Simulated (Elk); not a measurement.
# Pb (Fd-3m) in Elk: notebook

Aim: see how the results for Pb move with the level of theory and the settings. Levels: PBEsol, PBE. Tasks: single point.

Program: Elk 11.2.3 (patched build). These are calculated values, not measurements. Logs are shortened: lines on timing, memory, paths and dates and some standing lists are left out, and cuts for length are marked.

### Step 1. The structure

The structure is cubic, space group Fd-3m (No. 227). The conventional cell has a = 6.878 Å, b = 6.878 Å, c = 6.878 Å, α = 90.00°, β = 90.00°, γ = 90.00°. Pb (site symmetry -43m) is surrounded by 4 Pb at 2.98 Å.

This isn't the form of Pb at room conditions, which is fcc.

### Step 2. Single point, PBEsol

Contents of elk.in:

```
tasks
  0
  33
  43
  53

xctype
  22

rgkmax
  10.0

gmaxvr
  20.0

lmaxapw
  10

lmaxo
  8

nrmtscf
  1.5

nxlo
  2

lorbcnd
  .true.

nempty
  8

epspot
  1e-06

epsengy
  1e-05

maxscl
  120

stype
  3

swidth
  0.001837466

tforce
  .true.

plot3d
  0 0 0
  1 0 0
  0 1 0
  0 0 1
  25 25 25

tshift
  .false.

sppath
  './'

avec
  0.00000000000 6.49876824747 6.49876824747
  6.49876824747 0.00000000000 6.49876824747
  6.49876824747 6.49876824747 0.00000000000

atoms
  1
  'Pb.in'
  2
  0.2500000000 0.2500000000 0.2500000000   0.000 0.000 0.000
  0.0000000000 0.0000000000 0.0000000000   0.000 0.000 0.000

ngridk
  7 7 7
```

Contents of Pb.in:

```
 'Pb'                                       : spsymb
 'lead'                                     : spname
  -82.0000                                  : spzn
   377702.4943                              : spmass
  0.220863E-06    2.6400    53.2955    700    : rminsp, rmt, rmaxsp, nrmt
  24                                        : nstsp
   1   0   1   2.00000  T                   : nsp, lsp, ksp, occsp, spcore
   2   0   1   2.00000  T
   2   1   1   2.00000  T
   2   1   2   4.00000  T
   3   0   1   2.00000  T
   3   1   1   2.00000  T
   3   1   2   4.00000  T
   3   2   2   4.00000  T
   3   2   3   6.00000  T
   4   0   1   2.00000  T
   4   1   1   2.00000  T
   4   1   2   4.00000  T
   4   2   2   4.00000  T
   4   2   3   6.00000  T
   4   3   3   6.00000  T
   4   3   4   8.00000  T
   5   0   1   2.00000  T
   5   1   1   2.00000  T
   5   1   2   4.00000  T
   5   2   2   4.00000  F
   5   2   3   6.00000  F
   6   0   1   2.00000  F
   6   1   1   1.00000  F
   6   1   2   1.00000  F
   1                                        : apword
    0.1500   0  F                           : apwe0, apwdm, apwve
   0                                        : nlx
   5                                        : nlorb
   0   2                                    : lorbl, lorbord
    0.1500   0  F                           : lorbe0, lorbdm, lorbve
    0.1500   1  F
   1   2                                    : lorbl, lorbord
    0.1500   0  F                           : lorbe0, lorbdm, lorbve
    0.1500   1  F
   2   2                                    : lorbl, lorbord
    0.1500   0  F                           : lorbe0, lorbdm, lorbve
    0.1500   1  F
   2   2                                    : lorbl, lorbord
    0.1500   0  F                           : lorbe0, lorbdm, lorbve
   -0.7322   0  T
   0   2                                    : lorbl, lorbord
    0.1500   0  F                           : lorbe0, lorbdm, lorbve
   -0.4439   0  T
```

Potentials or basis: APW+lo converged.

Run with:

```
> OMP_NUM_THREADS=2 elk
```

INFO.OUT:

```text
┌─────────────────────────┐
│ Elk code version 11.2.3 │
└─────────────────────────┘

All units are atomic (Hartree, Bohr, etc.)

┌─────────────────────────────────────────────────┐
│ Ground-state run starting from atomic densities │
└─────────────────────────────────────────────────┘

Lattice vectors :
   0.000000000       6.498768247       6.498768247
   6.498768247       0.000000000       6.498768247
   6.498768247       6.498768247       0.000000000

Reciprocal lattice vectors :
 -0.4834135538      0.4834135538      0.4834135538
  0.4834135538     -0.4834135538      0.4834135538
  0.4834135538      0.4834135538     -0.4834135538

Unit cell volume      :    548.9378099
Brillouin zone volume :   0.4518730701

Muffin-tin inner radius fraction :   0.1000000000E-01

Nuclei treated as point charges

Species : 1 (Pb)
 parameters loaded from : Pb.in
 name : lead
 nuclear charge    :   -82.00000000
 electronic charge :    82.00000000
 atomic mass :    377702.4943
 muffin-tin radius :    2.640000000
 number of radial points in muffin-tin :   1049
 inner part over the whole radius :   0.9993797879E-02
 number on inner part of muffin-tin    :    760
 approximate nuclear radius :   0.1047603524E-03
 number of mesh points to nuclear radius :    413
 atomic positions (lattice), magnetic fields (Cartesian) :
  1 :   0.25000000  0.25000000  0.25000000    0.00000000  0.00000000  0.00000000
  2 :   0.00000000  0.00000000  0.00000000    0.00000000  0.00000000  0.00000000

Total number of atoms per unit cell :    2
Total muffin-tin volume :    154.1453349
 ratio of muffin-tin to unit cell volume :   0.2808065542

Spin treatment :
 spin-unpolarised

Number of Bravais lattice symmetries :   48
Number of crystal symmetries         :   48
Crystal has no inversion symmetry
Complex Hermitian eigensolver will be used

k-point grid :      7     7     7
k-point offset :    0.000000000       0.000000000       0.000000000
k-point set is reduced with full crystal symmetry group
Total number of k-points :       20

Muffin-tin radius times maximum |G+k| :    10.00000000
 using average radius
Maximum |G+k| for APW functions       :    3.787878788
Maximum (1/2)|G+k|²                   :    7.174012856
Maximum |G| for potential and density :    20.00000000
Constant for pseudocharge density :   13
 order of it for each species :   20
 order of it for pair densities of each species (exact exchange by exxq0 0: 22) :   19
Radial integration step length :    1

G-vector grid sizes :     60    60    60
Number of G-vectors :    74177

Maximum angular momentum used for
 APW functions            :   10
 outer part of muffin-tin :    8
 inner part of muffin-tin :    2

Total nuclear charge    :   -164.0000000
Total core charge       :    136.0000000
Total valence charge    :    28.00000000
Total excess charge     :    0.000000000
Total electronic charge :    164.0000000

Effective Wigner radius, rₛ :   0.9279620792

Number of empty states         :     16
Total number of valence states :     31
Total number of core states    :    136

Conduction state local-orbitals added automatically
Third-order local-orbitals added for an l without core states : F
Total number of local-orbitals :    224

Exchange-correlation functional :     22     0     0
 PBEsol, Phys. Rev. Lett. 100, 136406 (2008)
 gradient requirement :    1
 generalised gradient approximation (GGA)

Smearing type :    3
[... 16 lines left out ...]

Energies :
 Fermi                       :     0.43407577724602E-01
 sum of occupied eigenvalues :     -25908.954960991
 electron kinetic            :      48719.431763994
 core electron kinetic       :      48461.893442826
 Coulomb                     :     -89796.782324196
 Coulomb potential           :     -73607.191877415
 nuclear-nuclear             :     -2786.7457854733
 electron-nuclear            :     -100451.80064423
 Madelung                    :     -52993.186385488
 xc potential                :     -1021.1948475696
 exchange                    :     -757.92886427596
 correlation                 :     -11.295952437818
 electron entropic           :    -0.21614058560008E-03
 total energy                :     -41846.575593056

Density of states at Fermi energy :    21.23859994
 (states/Hartree/unit cell)

Estimated indirect band gap :   0.3619697107E-02
 from k-point 10 to k-point 2
Estimated direct band gap   :   0.2122119500E-01
 at k-point 10

Charges :
 core                        :    136.0000000
 valence                     :    28.00000000
 interstitial                :    3.891849803
 muffin-tins (core leakage)
  species : 1 (Pb)
   atom 1                    :    80.05407510     (  0.2638418085E-02)
   atom 2                    :    80.05407510     (  0.2638418085E-02)
 total in muffin-tins        :    160.1081502
 total calculated charge     :    163.9948117
 total charge                :    164.0000000
 error                       :   0.5188269275E-02

┌─────────────────┐
│ Loop number : 2 │
└─────────────────┘

Energies :
 Fermi                       :     0.44290937236509E-01
 sum of occupied eigenvalues :     -25908.882024316
 electron kinetic            :      48718.627064208
 core electron kinetic       :      48461.192591103
 Coulomb                     :     -89796.845562662
 Coulomb potential           :     -73607.138364730
 nuclear-nuclear             :     -2786.7457854733
 electron-nuclear            :     -100451.97553089
 Madelung                    :     -52993.276380297
 xc potential                :     -1020.3707237939
 exchange                    :     -757.93162579737
 correlation                 :     -11.295990851838
 electron entropic           :    -0.21625590343690E-03
 total energy                :     -41847.446331359

Density of states at Fermi energy :    21.25446511
 (states/Hartree/unit cell)

Estimated indirect band gap :   0.3603433614E-02
 from k-point 10 to k-point 2
Estimated direct band gap   :   0.2119768755E-01
 at k-point 10

Charges :
 core                        :    136.0000000
 valence                     :    28.00000000
 interstitial                :    3.891165661
 muffin-tins (core leakage)
  species : 1 (Pb)
   atom 1                    :    80.05441717     (  0.2636886520E-02)
   atom 2                    :    80.05441717     (  0.2636886520E-02)
 total in muffin-tins        :    160.1088343
 total calculated charge     :    163.9948146
 total charge                :    164.0000000
 error                       :   0.5185392742E-02

RMS change in Kohn-Sham potential (target) :   0.1110400216     (  0.1000000000E-05)
Absolute change in total energy (target)   :   0.8707383032     (  0.1000000000E-04)

[... 13 loops left out; their totals and residuals stand in TOTENERGY.OUT and RMSDVS.OUT ...]

┌──────────────────┐
│ Loop number : 16 │
└──────────────────┘

Energies :
 Fermi                       :     0.14892888211980
 sum of occupied eigenvalues :     -25895.051237199
 electron kinetic            :      48722.271630751
 core electron kinetic       :      48462.490123178
 Coulomb                     :     -89799.017839927
 Coulomb potential           :     -73603.768113093
 nuclear-nuclear             :     -2786.7457854733
 electron-nuclear            :     -100459.11250856
 Madelung                    :     -52997.133783380
 xc potential                :     -1013.5547548578
 exchange                    :     -758.05066299960
 correlation                 :     -11.297891236522
 electron entropic           :    -0.22434207658091E-03
 total energy                :     -41846.094987753

Density of states at Fermi energy :    22.46321156
 (states/Hartree/unit cell)

Estimated indirect band gap :   0.1763120526E-02
 from k-point 10 to k-point 2
Estimated direct band gap   :   0.1888415427E-01
 at k-point 10

Charges :
 core                        :    136.0000000
 valence                     :    28.00000000
 interstitial                :    3.855665986
 muffin-tins (core leakage)
  species : 1 (Pb)
   atom 1                    :    80.07216701     (  0.2536893629E-02)
   atom 2                    :    80.07216701     (  0.2536893629E-02)
 total in muffin-tins        :    160.1443340
 total calculated charge     :    163.9949953
 total charge                :    164.0000000
 error                       :   0.5004742974E-02

RMS change in Kohn-Sham potential (target) :   0.8119050403E-08 (  0.1000000000E-05)
Absolute change in total energy (target)   :   0.6613678124E-05 (  0.1000000000E-04)

Convergence targets achieved

┌──────────────────┐
│ Loop number : 17 │
└──────────────────┘

Energies :
 Fermi                       :     0.14892888455502
 sum of occupied eigenvalues :     -25895.051236845
 electron kinetic            :      48722.271631018
 core electron kinetic       :      48462.490123319
 Coulomb                     :     -89799.017839885
 Coulomb potential           :     -73603.768113155
 nuclear-nuclear             :     -2786.7457854733
 electron-nuclear            :     -100459.11250842
 Madelung                    :     -52997.133783307
 xc potential                :     -1013.5547547072
 exchange                    :     -758.05066299757
 correlation                 :     -11.297891236571
 electron entropic           :    -0.22434207678346E-03
 total energy                :     -41846.094987443

Density of states at Fermi energy :    22.46321159
 (states/Hartree/unit cell)

Estimated indirect band gap :   0.1763120441E-02
 from k-point 10 to k-point 2
Estimated direct band gap   :   0.1888415437E-01
 at k-point 10

Charges :
 core                        :    136.0000000
 valence                     :    28.00000000
 interstitial                :    3.855665998
 muffin-tins (core leakage)
  species : 1 (Pb)
   atom 1                    :    80.07216700     (  0.2536893631E-02)
   atom 2                    :    80.07216700     (  0.2536893631E-02)
 total in muffin-tins        :    160.1443340
 total calculated charge     :    163.9949953
 total charge                :    164.0000000
 error                       :   0.5004742977E-02

┌──────────────────────────────┐
│ Self-consistent loop stopped │
└──────────────────────────────┘

Warning : core states of species 1 leak from the muffin-tin :   0.2536893631E-02

Wrote STATE.OUT

Warning : forces can be off the total's slope at a low rgkmax or by a GGA

Forces :
 species :    1 (Pb)
  atom :    1
   Hellmann-Feynman          :    -0.00000000    0.00000000    0.00000000
   IBS                       :     0.00000000   -0.00000000   -0.00000000
   total force               :    -0.00000000    0.00000000    0.00000000
   total magnitude           :     0.00000000
  atom :    2
   Hellmann-Feynman          :     0.00000000    0.00000000    0.00000000
   IBS                       :    -0.00000000   -0.00000000   -0.00000000
   total force               :     0.00000000   -0.00000000   -0.00000000
   total magnitude           :     0.00000000
```

Wall time 2.6 min (2 threads of Arm Neoverse V1, shared host); peak memory 0.27 GiB.

What came out:

```yaml
Free_energy: -1138690.2536 eV
Band_gap_on_the_k_mesh: none (metal or under the smearing width)
Density_of_states_at_the_Fermi_level: 0.83 states/eV per cell
```

Caveat: forces at this basis size can be off by some per cent; some core charge leaks from the spheres. The run has no spin-orbit coupling, so splittings on Pb are missing.

### Step 3. Single point, PBEsol (atoms moved at random, drawn with an rms of 0.05 Å)

Contents of elk.in:

```
tasks
  0

xctype
  22

rgkmax
  10.0

gmaxvr
  20.0

lmaxapw
  10

lmaxo
  10

nrmtscf
  1.5

nxlo
  2

lorbcnd
  .true.

nempty
  8

epspot
  1e-06

epsengy
  1e-05

maxscl
  120

stype
  3

swidth
  0.001837466

tforce
  .true.

sppath
  './'

avec
  0.00000000000 6.49876824747 6.49876824747
  6.49876824747 0.00000000000 6.49876824747
  6.49876824747 6.49876824747 0.00000000000

atoms
  1
  'Pb.in'
  2
  0.2423290000 0.2487010000 0.2487110000   0.000 0.000 0.000
  0.0096820000 -0.0173760000 0.0178080000   0.000 0.000 0.000

ngridk
  7 7 7
```

Edit Pb.in of step 2 so:

```diff
@@ -4,3 +4,3 @@
    377702.4943                              : spmass
-  0.220863E-06    2.6400    53.2955    700    : rminsp, rmt, rmaxsp, nrmt
+  0.220863E-06    2.5700    53.2955    700    : rminsp, rmt, rmaxsp, nrmt
   24                                        : nstsp
```

Potentials or basis: APW+lo converged.

Run with:

```
> OMP_NUM_THREADS=2 elk
```

Run time: 8.3 min. Hardware: 2 threads of Arm Neoverse V1, shared host; peak memory 0.43 GiB.

Results (log left out):

```yaml
Free_energy: -1138690.2132 eV
Largest_force: 0.623 eV/Å
Band_gap_on_the_k_mesh: none (metal or under the smearing width)
Density_of_states_at_the_Fermi_level: 0.44 states/eV per cell
```

Forces in eV/Å, atoms in the order of the input:
```
Pb   0.060  0.619  0.037
Pb  -0.060 -0.619 -0.037
```

Levels at points of the mesh, in eV from the Fermi level:
| k point | band 11 | band 12 | band 13 | band 14 | band 15 | band 16 | band 17 | band 18 |
| --- | --- | --- | --- | --- | --- | --- | --- | --- |
| (0.00, 0.00, 0.00) | -11.14 | -3.90 | 0.10 | 0.46 | 0.78 | 2.11 | 2.42 | 2.79 |

Caveat: forces at this basis size can be off by some per cent; some core charge leaks from the spheres. Spin-orbit coupling is left out, which matters for the levels of Pb.

### Step 4. Single point, PBE

Edit elk.in of step 3 so:

```diff
@@ -2,5 +2,8 @@
   0
+  33
+  43
+  53
 
 xctype
-  22
+  20
 
@@ -16,3 +19,3 @@
 lmaxo
-  10
+  8
 
@@ -48,2 +51,12 @@
 
+plot3d
+  0 0 0
+  1 0 0
+  0 1 0
+  0 0 1
+  25 25 25
+
+tshift
+  .false.
+
 sppath
@@ -60,4 +73,4 @@
   2
-  0.2423290000 0.2487010000 0.2487110000   0.000 0.000 0.000
-  0.0096820000 -0.0173760000 0.0178080000   0.000 0.000 0.000
+  0.2500000000 0.2500000000 0.2500000000   0.000 0.000 0.000
+  0.0000000000 0.0000000000 0.0000000000   0.000 0.000 0.000
```

Edit Pb.in of step 3 so:

```diff
@@ -4,3 +4,3 @@
    377702.4943                              : spmass
-  0.220863E-06    2.5700    53.2955    700    : rminsp, rmt, rmaxsp, nrmt
+  0.220863E-06    2.6400    53.2955    700    : rminsp, rmt, rmaxsp, nrmt
   24                                        : nstsp
```

Run with:

```
> OMP_NUM_THREADS=2 elk
```

Run time: 3.1 min. Hardware: 2 threads of Arm Neoverse V1, shared host; peak memory 0.27 GiB.

Results (log left out):

* Free energy: -1138995.4067 eV
* Band gap on the k mesh: none (metal or under the smearing width)
* Density of states at the Fermi level: 0.82 states/eV per cell

Levels at points of the mesh, in eV from the Fermi level:
```csv
k point,band 12,band 13,band 14,band 15,band 16,band 17
"(0.00, 0.00, 0.00)",-3.92,0.40,0.40,0.40,2.41,2.41
```

Caveat: forces at this basis size can be off by some per cent; some core charge leaks from the spheres. The run has no spin-orbit coupling, so splittings on Pb are missing.

(Continued in part 2 of 2.)
